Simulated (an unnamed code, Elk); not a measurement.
**Band table of CuCl**

```
Cu Cl
1.0
     0.00000    2.71010    2.71010
     2.71010    0.00000    2.71010
     2.71010    2.71010    0.00000
Cu Cl
1 1
Direct
  0.00000 0.00000 0.00000
  0.75000 0.75000 0.75000
```

Atom numbers follow the list: Cu1, Cl2.

The cell is COD entry 9013925, as deposited and not checked against the literature; nothing was relaxed.

Theory: DFT, PBE, all-electron APW+lo, Dirac cores, scalar-relativistic bands in Elk 11.2.3 with local patches.

Settings: a Γ-centred 11×11×11 k mesh, Fermi–Dirac smearing of 0.0544 eV, R·Kmax = 8 on the mean sphere radius, lmax = 10, no spin polarisation; Elk's stock basis has no local orbital for empty d or f shells, so empty levels can lie too high; the unnamed code's LAPW agrees with Elk's plain run of this crystal within 0.15 eV in the gap (where the two part, Elk's levels and gaps are left out).

Path points, in fractions of the reciprocal vectors: Γ (0.000, 0.000, 0.000), X (-0.500, -0.500, 0.000), U (-0.375, -0.375, 0.250), K (-0.375, 0.000, 0.375), L (0.000, 0.000, 0.500), W (-0.500, -0.250, 0.250). Levels in eV from the valence-band top; bands 4 to 17, counted from the lowest band of the run. The gap is 0.53 eV, direct at Γ.

```
# k(1/Å) point b4 b5 b6 b7 b8 b9 b10 b11 b12 b13 b14 b15 b16 b17
0.000 Γ -17.00 -4.91 -4.91 -4.91 -1.47 -1.47 0.00 0.00 0.00 0.53 6.75 6.75 6.75 12.00
0.166 - -16.98 -5.03 -4.92 -4.92 -1.49 -1.46 -0.16 -0.06 -0.06 0.89 6.50 6.89 6.89 11.24
0.331 - -16.90 -5.34 -4.94 -4.94 -1.54 -1.44 -0.35 -0.24 -0.24 1.61 5.91 7.29 7.29 9.95
0.497 - -16.79 -5.71 -4.97 -4.97 -1.61 -1.40 -0.53 -0.47 -0.47 2.42 5.27 7.90 7.90 8.88
0.662 - -16.66 -6.05 -4.99 -4.99 -1.66 -1.36 -0.74 -0.71 -0.71 3.12 4.77 8.28 8.70 8.70
0.828 - -16.54 -6.32 -5.02 -5.02 -1.68 -1.32 -0.99 -0.91 -0.91 3.45 4.53 8.24 9.62 9.62
0.994 - -16.45 -6.49 -5.04 -5.04 -1.65 -1.29 -1.23 -1.04 -1.04 3.47 4.47 8.56 10.52 10.52
1.159 X -16.42 -6.55 -5.04 -5.04 -1.60 -1.37 -1.29 -1.09 -1.09 3.45 4.45 8.76 10.99 10.99
1.296 - -16.42 -6.51 -5.12 -5.03 -1.61 -1.40 -1.31 -1.05 -1.05 3.59 4.53 8.67 10.64 10.76
1.432 - -16.42 -6.40 -5.33 -5.01 -1.66 -1.39 -1.35 -1.01 -0.97 3.90 4.78 8.43 9.96 10.25
1.569 U -16.43 -6.23 -5.59 -4.98 -1.69 -1.40 -1.32 -1.01 -0.87 4.22 5.10 8.10 9.28 9.94
1.711 - -16.44 -6.17 -5.65 -5.00 -1.68 -1.44 -1.30 -1.04 -0.80 4.45 5.18 7.71 8.84 10.35
1.853 - -16.44 -6.11 -5.68 -5.04 -1.65 -1.50 -1.29 -1.06 -0.75 4.82 5.21 7.10 8.66 10.67
1.995 - -16.44 -6.11 -5.68 -5.04 -1.65 -1.50 -1.29 -1.06 -0.75 4.82 5.21 7.10 8.66 10.67
2.137 - -16.44 -6.17 -5.65 -5.00 -1.68 -1.44 -1.30 -1.04 -0.80 4.45 5.18 7.71 8.84 10.35
2.279 K -16.43 -6.23 -5.59 -4.98 -1.69 -1.40 -1.32 -1.01 -0.87 4.22 5.10 8.10 9.28 9.94
2.433 - -16.46 -6.08 -5.76 -4.94 -1.66 -1.45 -1.21 -1.04 -0.72 4.44 5.33 7.48 8.66 10.50
2.586 - -16.52 -6.13 -5.59 -4.90 -1.55 -1.50 -1.15 -1.03 -0.56 4.26 5.63 6.80 8.19 11.09
2.740 - -16.60 -6.11 -5.34 -4.88 -1.53 -1.42 -1.11 -0.89 -0.40 3.70 6.03 6.40 7.85 10.48
2.894 - -16.71 -5.95 -5.15 -4.87 -1.54 -1.41 -0.90 -0.72 -0.25 2.97 5.96 6.77 7.57 10.19
3.047 - -16.82 -5.66 -5.02 -4.88 -1.53 -1.44 -0.65 -0.48 -0.14 2.19 5.99 7.11 7.29 10.32
3.201 - -16.91 -5.32 -4.95 -4.89 -1.51 -1.46 -0.42 -0.23 -0.06 1.45 6.24 7.01 7.08 10.82
3.355 - -16.98 -5.03 -4.92 -4.91 -1.48 -1.47 -0.17 -0.06 -0.01 0.84 6.58 6.82 6.86 11.54
3.508 Γ -17.00 -4.91 -4.91 -4.91 -1.47 -1.47 0.00 0.00 0.00 0.53 6.75 6.75 6.75 12.00
3.676 - -16.98 -5.05 -4.91 -4.91 -1.48 -1.48 -0.21 -0.03 -0.03 0.88 6.57 6.85 6.85 11.65
3.843 - -16.90 -5.41 -4.91 -4.91 -1.48 -1.48 -0.52 -0.12 -0.12 1.53 6.23 7.08 7.08 11.18
4.010 - -16.79 -5.84 -4.90 -4.90 -1.48 -1.48 -0.83 -0.25 -0.25 2.18 6.06 7.26 7.26 11.14
4.178 - -16.68 -6.23 -4.90 -4.90 -1.46 -1.46 -1.10 -0.39 -0.39 2.64 6.23 7.29 7.29 11.69
4.345 - -16.59 -6.50 -4.90 -4.90 -1.42 -1.42 -1.28 -0.51 -0.51 2.83 6.60 7.23 7.23 11.91
4.512 L -16.56 -6.60 -4.90 -4.90 -1.40 -1.40 -1.35 -0.56 -0.56 2.88 6.79 7.19 7.19 11.97
4.649 - -16.55 -6.56 -4.97 -4.90 -1.43 -1.40 -1.33 -0.61 -0.57 3.06 6.52 7.24 7.33 12.19
4.786 - -16.53 -6.47 -5.15 -4.92 -1.49 -1.42 -1.32 -0.74 -0.62 3.53 6.05 7.18 7.74 11.94
4.922 - -16.49 -6.32 -5.39 -4.95 -1.57 -1.45 -1.30 -0.89 -0.68 4.13 5.61 7.03 8.34 11.07
5.059 - -16.46 -6.16 -5.61 -5.01 -1.63 -1.48 -1.29 -1.02 -0.73 4.69 5.30 6.95 8.75 10.57
5.195 - -16.43 -6.06 -5.72 -5.08 -1.65 -1.53 -1.29 -1.09 -0.76 5.06 5.13 7.11 8.37 11.00
5.332 W -16.42 -6.04 -5.73 -5.12 -1.65 -1.56 -1.30 -1.10 -0.77 5.07 5.19 7.43 7.88 11.37
5.477 - -16.42 -6.19 -5.55 -5.11 -1.65 -1.54 -1.30 -1.10 -0.81 4.69 5.06 7.99 8.03 11.30
5.622 - -16.42 -6.38 -5.30 -5.08 -1.63 -1.49 -1.30 -1.10 -0.89 4.07 4.78 8.36 9.13 11.16
5.767 - -16.42 -6.51 -5.11 -5.05 -1.60 -1.41 -1.30 -1.09 -1.01 3.61 4.54 8.65 10.34 11.04
5.912 X -16.42 -6.55 -5.04 -5.04 -1.60 -1.37 -1.29 -1.09 -1.09 3.45 4.45 8.76 10.99 10.99
```

Wall-clock with 2 atoms in the input: unnamed code, 48 s, on one thread of Arm Neoverse N1 (where recorded). Time covers all that its run computed. Some hosts were shared, so times are rough. The unnamed code was a development build.
